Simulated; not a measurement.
BeTe: Cu interstitial

The calculation used an electronic-structure code, DFT PBEsol, scalar-relativistic, plane waves, PAW. Settings: 420 eV cutoff, 2×2×2 k-mesh, shifted by half a step, Gaussian smearing of 0.01 eV, collinear spin.

Host crystal, relaxed:

```
CELL_PARAMETERS angstrom
0.00000 2.80296 2.80296
2.80296 0.00000 2.80296
2.80296 2.80296 0.00000
ATOMIC_POSITIONS crystal
Be 0.00000 0.00000 0.00000
Te 0.75000 0.75000 0.75000
```

Supercell of 32 atoms, rows in host cell vectors: 1 1 -3; -3 1 1; 1 1 1. Atoms relax at the host's cell, keeping the symmetry that the supercell leaves at the site. The cell is small, so energies carry finite-size errors of tenths of an eV. The host's Kohn–Sham gap is 1.84 eV. Atoms are taken from and returned to the elements' standard states. Charged cells are corrected for image charges with the computed static dielectric tensor (mean 8.6) and aligned with the host's potential at far atoms (alignment terms reach 0.27 eV; the program doubts the alignment in some charges, where it is up to 0.27 eV). No band-filling term is added, and the Fermi level counts from the host's valence band top.

Spin-orbit coupling is left out, which matters for the bands and energies of heavy elements. Starting moments were lost in some runs.

Defect: Cu interstitial at (0.500, 0.500, 0.500) of the host cell.

Problem. What is the formation energy of the neutral defect?

Solution. 2.92 eV.

Problem. Does the neutral defect carry a moment, and how do its surroundings relax?

Solution. It changes the cell's moment by 1.00 μB. The nearest neighbours before are 4 Te at 2.43 Å, 6 Be at 2.80 Å; after relaxation the atoms near the site are 4 Te at 2.57 Å, 6 Be at 2.78 Å; the largest move is 0.17 Å.

Problem. Charges +1, 0 were computed. Which is stable where in the gap?

Solution. Among the charges computed the stable one is +1 at the valence band top, changing to 0 at 1.66 eV. Without the alignment that the program doubts, the level (+1/0) would lie at 1.92 eV, outside the gap, so these runs don't decide whether the defect changes charge there. Other sites of the defect weren't tried. Levels between neighbouring charges: (+1/0) 1.66 eV.

Time and hardware: 6 of the runs behind this took 1.9 s to 2 min of wall time each (median 11 s), on 1 to 4 threads of Arm Neoverse V1 (where recorded). For example: PBEsol single point (32 atoms), 16 s on 4 threads; PBEsol relaxation (2 runs, 33 atoms), 1.9 to 2 min each on 4 threads. Launch command of the longest: `dft run input.yaml --threads 4 --pin off --max-ram 6144MiB --backend cpu --events-out ev --progress --plain --runs-dir out`. This isn't a like-for-like benchmark. Some machines were shared, and the program was a development build.
